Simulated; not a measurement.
# CuPt3: the cost of one run

Method: DFT PBE, scalar-relativistic, plane waves, PAW.

2 further runs of the same task are left out: 1 that didn't finish, 1 set aside as unsound or not needed.

**1. The structure to begin with**

Symmetry: Pm-3m, No. 221, cubic system. Conventional cell: a = 3.897 Å, b = 3.897 Å, c = 3.897 Å, α = 90.00°, β = 90.00°, γ = 90.00°. Ti (site symmetry m-3m) has 12 Pt at 2.76 Å as nearest neighbours. Pt (site symmetry 4/mmm) is surrounded by 4 Ti at 2.76 Å and 8 Pt at 2.76 Å.

As a file:

```
CELL_PARAMETERS angstrom
3.89700 0.00000 0.00000
0.00000 3.89700 0.00000
0.00000 0.00000 3.89700
ATOMIC_POSITIONS crystal
Ti 0.00000 0.00000 0.00000
Pt 0.00000 0.50000 0.50000
Pt 0.50000 0.00000 0.50000
Pt 0.50000 0.50000 0.00000
```

The structure comes from the Crystallography Open Database.

**2. Substitution of an element, cell strained: Ti → Cu, first probe**

The change: Cu takes all sites of Ti, and lengths are scaled by 0.970 as a first guess of the size; strain xx, yy, zz, yz, xz, xy = -0.3, -0.3, -0.3, +0.0, +0.0, +0.0 %.

Contents of input.yaml:

```yaml
crystal:
  lattice:
    - [3.7717150177, 0.0, 0.0]
    - [0.0, 3.7717150177, 0.0]
    - [0.0, 0.0, 3.7717150177]
  atoms:
    - { symbol: Cu, position: [0.0, 0.0, 0.0] }
    - { symbol: Pt, position: [0.0, 0.5, 0.5] }
    - { symbol: Pt, position: [0.5, 0.0, 0.5] }
    - { symbol: Pt, position: [0.5, 0.5, 0.0] }
basis:
  ecutwfc: 420
kpoints:
  mp_grid: { grid: [6, 6, 6] }
hamiltonian:
  xc: pbe
scf:
  occupations: { method: gaussian, width: 0.1 }
output:
  forces: true
  stress: true
  eigenvalues: true
```

The run is started by

```sh
dft run input.yaml --threads 1 --pin off --max-ram 1331MiB --backend cpu --events-out ev --progress --plain --runs-dir out
```

Q: Estimate wall time and peak memory on 1 thread of an x86-64 CPU, shared host.

About 5 s, with a peak of 0.37 GiB.
